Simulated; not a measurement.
Crystal: EuZn2As2.

```xyz
5
Lattice="4.2070 0.0000 0.0000 -2.1035 3.6434 0.0000 0.0000 0.0000 7.0876" Properties=species:S:1:pos:R:3 pbc="T T T"
Eu    0.0000    0.0000    0.0000
As    0.0000    2.4289    1.8920
As    2.1035    1.2145    5.1956
Zn    0.0000    2.4289    4.4829
Zn    2.1035    1.2145    2.6047
```

The cell is a database's computed one.

* Program: an electronic-structure code
* Task: relaxation of cell and atoms
* Functional: PBEsol
* Potentials or basis: built-in PAW
* Cutoff: 420 eV (not typed: the program's choice for these potentials)
* k mesh: 5 × 5 × 3
* Occupations: fermi-dirac, width 0.05 eV
* Spin: collinear spin, ferromagnetic start
* Starting moments: [7.0, 0.0, 0.0, 0.0, 0.0] μB

At the start: volume 21.73 Å³/atom.

Task: How do energy, volume and symmetry change on relaxing?

Result: It ends after 5 steps and the volume is 20.84 Å³/atom (-4.1 %); space group P-3m1 (No. 164, to 0.05 Å); moment 6.92 μB per cell.

Step by step:
| step | energy change (eV) | largest force (eV/Å) | volume (Å³) |
| --- | --- | --- | --- |
| 1 | 0.0000 | 0.0962 | 108.64 |
| 2 | -0.0448 | 0.1953 | 103.29 |
| 3 | -0.0503 | 0.0255 | 104.14 |
| 4 | -0.0505 | 0.0083 | 104.20 |
| 5 | -0.0486 | 0.0086 | 104.20 |

Final structure:
```xyz
5
Lattice="4.1917 0.0000 0.0000 -2.0959 3.6302 0.0000 0.0000 0.0000 6.8474" Properties=species:S:1:pos:R:3 pbc="T T T"
Eu    0.0000    0.0000    0.0000
As    0.0000    2.4201    1.7961
As    2.0959    1.2101    5.0514
Zn    0.0000    2.4201    4.3575
Zn    2.0959    1.2101    2.4899
```

Caveat: the plane-wave basis is chosen anew once the cell has moved, so the energies of steps on either side of that aren't comparable; a cell with one magnetic atom can't hold antiferromagnetic order, which such compounds often take; without U or exact exchange the f levels are misplaced, which can close gaps and shift moments and volumes; the PAW data sets come from PBE, with cores solved anew for the run's functional, which leaves a small shift of forces and pressure.

The PBEsol cell relaxation behind this (5 atoms in its input) needed 25 s of wall time on 2 threads of Arm Neoverse V2, with a peak memory of 0.51 GiB. The command was `dft run input.yaml --threads 2 --pin off --max-ram 5632MiB --backend cpu --events-out ev --progress --plain --runs-dir out`. The host was shared with other jobs. The program was a development build.
